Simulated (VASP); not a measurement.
Here is a VASP 6.6.1 calculation.

INCAR

```
SYSTEM = MgSi
  PREC = Accurate
  ENCUT = 520
  EDIFF = 1E-7
  ISMEAR = -1
  SIGMA = 0.05
  LREAL = .False.
  LASPH = .True.
  NELM = 60
  ALGO = Normal
  ISIF = 2
  LWAVE = .False.
  LCHARG = .False.
  GGA = PE
  NBANDS = 14
```

Contents of KPOINTS:

```
regular mesh
0
Gamma
  9 9 6
  0 0 0
```

POSCAR

```
MgSi
1.0
    1.5025120000     -5.4260160000      0.0000000000
    1.5025120000      5.4260160000      0.0000000000
    0.0000000000      0.0000000000      4.3401780000
Si Mg
2 2
Direct
    0.5578500000      0.4196180000      0.7459330000
    0.4441620000      0.5890410000      0.2450490000
    0.1724740000      0.8323540000      0.2573620000
    0.8133270000      0.1566600000      0.7588900000
```

Potentials or basis: VASP PAW PBE potentials, release 64 (Si, Mg).

The run is started by

```sh
$ cat potpaw_PBE.64/Si/POTCAR potpaw_PBE.64/Mg/POTCAR > POTCAR
$ mpirun -np 1 vasp_std > vasp.out
```

**Question.** Estimate the pressure.

**Answer.** 0.0 GPa.

**Question.** Predict the largest force.

**Answer.** 0.339 eV/Å.

Stress tensor (GPa, compression positive):
```
-0.55  0.17 -0.08
 0.17  0.16 -0.05
-0.08 -0.05  0.48
```

Run time: the PBE single point behind this (4 atoms in its input) took 2.4 min (wall time) on one MPI rank of Intel Xeon 6975P-C (Granite Rapids). The host was shared with other jobs.
